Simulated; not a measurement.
InGaP₂ (R3m) from a database structure, relaxed with r2SCAN in a PAW code. The symmetry is R3m (No. 160, trigonal); a = 4.015 Å, c = 19.755 Å in the conventional setting, 22.98 Å³ an atom. In has 4 P at 2.50–2.55 Å; Ga has 4 P at 2.35–2.43 Å; P has 1 Ga at 2.35 Å and 3 In at 2.50 Å; P has 3 Ga at 2.43 Å and 1 In at 2.55 Å.

The axes x, y and z are those of this cell:
```xyz
4
Lattice="2.0074 1.1590 6.5849 -2.0074 1.1590 6.5849 0.0000 -2.3180 6.5849" Properties=species:S:1:pos:R:3 pbc="T T T"
In    0.0000    0.0000    9.8888
Ga    0.0000    0.0000    0.0044
P     0.0000    0.0000    2.3572
P     0.0000    0.0000   12.4429
```

Unstrained: With PBE the gap is 0.683 eV and direct, at Γ. With r2SCAN the gap is 1.084 eV and direct, at Γ. With HSE06 the gap is 1.490 eV and direct, at Γ. Meshes: PBE 8×8×8, r2SCAN 8×8×8, HSE06 6×6×6. Strains are changes of length per length, and xy shears are angles. After each strain the atoms were relaxed again with r2SCAN within the symmetry that the strain leaves, so tilts or polar shifts that break it weren't tested; points keep the names that they have in the unstrained zone. (Simulation; spin polarisation is off.)

Problem. Apply xy shear, engineering strain (angle) -1.18 %. How far does the gap move, against the unstrained cell?

Solution. PBE: the gap goes from 0.683 to 0.645 eV (-0.038 eV); with r2SCAN the top three valence levels at Γ, grouped 2+1 from the top over 207 meV, become 1+1+1 over 248 meV. r2SCAN: the gap goes from 1.084 to 1.044 eV (-0.040 eV). HSE06: the gap goes from 1.490 to 1.449 eV (-0.041 eV). The r2SCAN energy rises by 0.5 meV an atom.

Problem. Apply biaxial -3.98 % in x and y, z held. How far does the gap move, against the unstrained cell?

Solution. PBE: the gap goes from 0.683 to 0.997 eV (+0.314 eV); with r2SCAN the top three valence levels at Γ, grouped 2+1 from the top over 207 meV, become 2+1 over 626 meV. r2SCAN: the gap goes from 1.084 to 1.349 eV (+0.265 eV); it turns from direct (Γ) to indirect (Γ → F). HSE06: the gap goes from 1.490 to 1.726 eV (+0.236 eV); it turns from direct (Γ) to indirect (Γ → F). The r2SCAN energy rises by 45.1 meV an atom.

Problem. Estimate what uniaxial +0.73 % along x, other directions held does to the gap.

Solution. PBE: the gap goes from 0.683 to 0.628 eV (-0.055 eV); with r2SCAN the top three valence levels at Γ, grouped 2+1 from the top over 207 meV, become 1+1+1 over 204 meV. r2SCAN: the gap goes from 1.084 to 1.023 eV (-0.061 eV). HSE06: the gap goes from 1.490 to 1.426 eV (-0.064 eV). The r2SCAN energy rises by 0.6 meV an atom.

Problem. Apply uniaxial +3.36 % along y, other directions held. How far does the gap move, against the unstrained cell?

Solution. PBE: the gap goes from 0.683 to 0.435 eV (-0.248 eV); with r2SCAN the top three valence levels at Γ, grouped 2+1 from the top over 207 meV, become 1+1+1 over 225 meV. r2SCAN: the gap goes from 1.084 to 0.802 eV (-0.282 eV). HSE06: the gap goes from 1.490 to 1.193 eV (-0.297 eV). The r2SCAN energy rises by 10.7 meV an atom.

Spin-orbit coupling is left out, which matters wherever the heavy atoms make up the band edges.

The splittings at Γ are without spin-orbit coupling, which regroups them where it is of like size or larger.

Wall times with 4 atoms in the input: PBE single point (5 runs), 5.3 to 18 s each; r2SCAN single point (5 runs), 12 to 40 s each; HSE06 single point (5 runs), 2.7 to 5.5 min each. They ran on 4 threads of Arm Neoverse V1. Launch command: `dft run input.yaml --threads 4 --pin off --max-ram 4608MiB --backend cpu --events-out ev --progress --plain --runs-dir out`. Each time covers all that its run computed. The hosts were shared, and the program was a development build.
